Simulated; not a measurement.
## Zone-centre phonons of CsI at 4 GPa: input and output

The calculation used an electronic-structure code, DFT LDA, scalar-relativistic, plane waves, PAW.

It can be run as:
```bash
dft run input.yaml --threads 1 --pin off --backend cpu --events-out ev --progress --plain --runs-dir out  # memory cap (--max-ram) not shown
```

Input (bare energies are in eV):
```yaml
crystal:
  lattice:
    - [0.0, 3.5063369886, 3.5063369886]
    - [3.5063369886, 0.0, 3.5063369886]
    - [3.5063369886, 3.5063369886, 0.0]
  atoms:
    - { symbol: Cs, position: [0.0, 0.0, 0.0] }
    - { symbol: I, position: [0.5, 0.5, 0.5] }
basis:
  ecutwfc: 420
kpoints:
  mp_grid: { grid: [6, 6, 6] }
hamiltonian:
  xc: lda
scf:
  occupations: { method: fixed }
output:
  eigenvalues: true
phonons:
  method: dfpt
  dielectric: true
  rigid_motions: translations
  eigenvectors: true
```

Results section of the output:
```
--- Phonons (Γ-DFPT): 2 representative perturbations + reference, on 30 of 216 k-points (Σ response iterations 5) ---
  k mesh reduced under 8 symmetry operations, with k and −k counted as one. Each operation leaves every solved perturbation unchanged. A smaller set is not considered because the run solves the response ...
  ASR residual: 4.644e-4 → 0.000e0 eV/Å²; symmetrization residual: 7.004e-7 eV/Å²
  ASR residual per site (eV/Å²): 1.49e-4 4.64e-4
  Γ frequencies (cm⁻¹): 0.00 0.00 0.00 104.15 104.15 104.15
  ε∞ (high-frequency dielectric tensor):
        3.470613    -0.000000     0.000000
       -0.000000     3.470613     0.000000
        0.000000     0.000000     3.470613
  ε⁰ (static dielectric tensor: ions relaxed, cell fixed):
        4.623733    -0.000000     0.000000
       -0.000000     4.623733    -0.000000
        0.000000    -0.000000     4.623733
  ε⁰ − ε∞ (ionic part):
        1.153120     0.000000     0.000000
        0.000000     1.153120    -0.000000
        0.000000    -0.000000     1.153120
  softest optical mode at Γ: 104.15 cm⁻¹; the repairs (sum rule, projections) moved no ω² at Γ by more than (1.00 cm⁻¹)²
  Born effective charges Z* (e; rows j = field, columns β = displacement):
    site 0:
         1.19281    0.00000   -0.00000
         0.00000    1.19281   -0.00000
         0.00000    0.00000    1.19281
    site 1:
        -1.19281   -0.00000    0.00000
        -0.00000   -1.19281    0.00000
        -0.00000   -0.00000   -1.19281
  Z* charge neutrality: 8.640e-4 e pre-enforcement
  solved inside a basis spanned on kpoints, on 6×6×6 k-points, its susceptibility summed on 10×10×10: ε∞ is read to err by 7.9e-3, Z* by 1.8e-2 e (field_mesh: kpoints solves on kpoints); Z* is corrected for ...
  optical modes at Γ without the LO–TO term, one row a degenerate level:
      ω (cm⁻¹) modes IR ((D/Å)²/amu)
        104.15      3             1.5169
  optical modes at Γ + LO–TO along q̂ = [1.0000, 0.0000, 0.0000]:
      ω (cm⁻¹) modes IR ((D/Å)²/amu)
        104.15      2             1.0113
        120.22      1             0.5056
  optical modes at Γ + LO–TO along q̂ = [0.0000, 1.0000, 0.0000]:
      ω (cm⁻¹) modes IR ((D/Å)²/amu)
        104.15      2             1.0113
        120.22      1             0.5056
  optical modes at Γ + LO–TO along q̂ = [0.0000, 0.0000, 1.0000]:
      ω (cm⁻¹) modes IR ((D/Å)²/amu)
        104.15      2             1.0113
        120.22      1             0.5056
```

Spin–orbit coupling is left out, which matters for heavy elements.

This rock-salt form isn't the usual stable structure of the compound at low pressure.

The LDA phonon run behind this took 52 s of wall time on one thread (processor not recorded). The program was a development build.
